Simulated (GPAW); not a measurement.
Runs of GPAW 26.7.0 on CdS (Greenockite). It takes space group P6_3mc (No. 186, hexagonal). Conventional cell: a = 4.150 Å, b = 4.150 Å, c = 6.737 Å, α = 90.00°, β = 90.00°, γ = 120.00°. Cd (site symmetry 3m) is surrounded by 4 S at 2.53 to 2.54 Å. S (site symmetry 3m) has 4 Cd at 2.53 to 2.54 Å as nearest neighbours. 

| task | level | potentials or basis | spin | cell | band path | band points | spin axis theta (degrees) | spin axis phi (degrees) | optimizer | gap on the mesh (eV) | pressure (GPa) | relaxed volume (Å³/atom) | largest force (eV/Å) |
| --- | --- | --- | --- | --- | --- | --- | --- | --- | --- | --- | --- | --- | --- |
| band structure | SOGGA | PAW data sets generated in the run's folder for this functional, pw | SOC, no magnetisation | as given | GMKGALHA,LM,KH | 60 | 0 | 0 | - | 1.01 | -1.3 | - | 0.06 |
| relaxation of cell and atoms | revPBE | the program's PAW data sets (release 1.2.1) made for this functional, pw | off | relaxed | - | - | - | - | LBFGS | 1.17 | 0.0 | (d) | 0.01 |
| band structure | revTPSS | GPAW PAW data sets (gpaw-data 1.2.1), pw | SOC, no magnetisation | as given | GMKGALHA,LM,KH | 100 | 90 | 0 | - | 1.30 | 0.8 | - | 0.07 |
| band structure | LDA | the program's PAW data sets (release 1.2.1) made for this functional, newer versions, pw | off | as given | GMKGALHA,LM,KH | 80 | - | - | - | 0.89 | -3.3 | - | 0.06 |
| relaxation of cell and atoms | BLYP | PAW data sets generated in the run's folder for this functional, pw | off | relaxed | - | - | - | - | LBFGS | 0.89 | 0.0 | 27.46 | 0.02 |
| band structure | mBEEF | GPAW PAW data sets (gpaw-data 1.2.1), pw | SOC, no magnetisation | as given | GMKGALHA,LM,KH | 60 | 90 | 45 | - | 1.91 | 1.5 | - | 0.07 |
| band structure | OLYP | PAW data sets generated in the run's folder for this functional, pw | SOC, no magnetisation | as given | GMKGALHA,LM,KH | 60 | 90 | 0 | - | 1.66 | 3.9 | - | 0.07 |
| relaxation of cell and atoms | revTPSS+D3 | GPAW PAW data sets (gpaw-data 1.2.1), pw | off | relaxed | - | - | - | - | BFGS | 1.42 | 0.1 | 24.10 | - |
| relaxation of cell and atoms | revTPSS | GPAW PAW data sets (gpaw-data 1.2.1), pw | off | relaxed to 2 GPa | - | - | - | - | LBFGS | (b) | 2.0 | - | 0.01 |
| relaxation of cell and atoms | r2SCAN+D3(BJ) | GPAW PAW data sets (gpaw-data 1.2.1), pw | off | relaxed | - | - | - | - | FIRE | (c) | -0.2 | 25.06 | 0.02 |
| band structure | LDA | JTH PAW 2.0, LDA, pw | off | as given | GMKGALHA,LM,KH | 80 | - | - | - | 0.89 | -3.3 | - | 0.06 |
| relaxation of cell and atoms | SCAN+D3 | GPAW PAW data sets (gpaw-data 1.2.1), pw | off | relaxed | - | - | - | - | LBFGS | 1.56 | 0.0 | (a) | 0.01 |

Alike in all rows: k mesh 5 × 5 × 3; cutoff (eV) 600; smearing fermi-dirac 0.05 eV.

Problem. Fill in the values left out.

Solution. (a) 24.92; (b) 1.35; (c) 1.63; (d) 26.72.

Caveats: the real-space grid changes only in steps as the cell moves (some runs); the PAW data sets were made with another functional, which shifts forces and pressure a little (some runs); spin-orbit coupling was added after a scalar SCF, so levels and gaps hold it while energy, forces, pressure and moments don't (some runs); this program's spin-orbit splittings come out too wide for heavy elements (some runs); the program truncates these outside data sets (some runs).

A k mesh can miss the band edges, and rows without SOC leave out spin-orbit coupling on Cd.

Runs at the PBE level aren't shown here.

Run times: 12 timed runs behind this (inputs of 4 atoms) needed 80 s to 8.6 min of wall time each (median 2.9 min), on one thread of various AMD EPYC and Intel Xeon processors. Of these: revPBE cell relaxation, 80 s; OLYP band structure, 1.8 min; SOGGA band structure, 2.1 min; r2SCAN+D3(BJ) cell relaxation, 3.6 min; revTPSS+D3 cell relaxation, 5.7 min; revTPSS band structure, 8.6 min. The times give a sense of scale, and aren't a controlled comparison. The hosts were shared, so the times are rough.
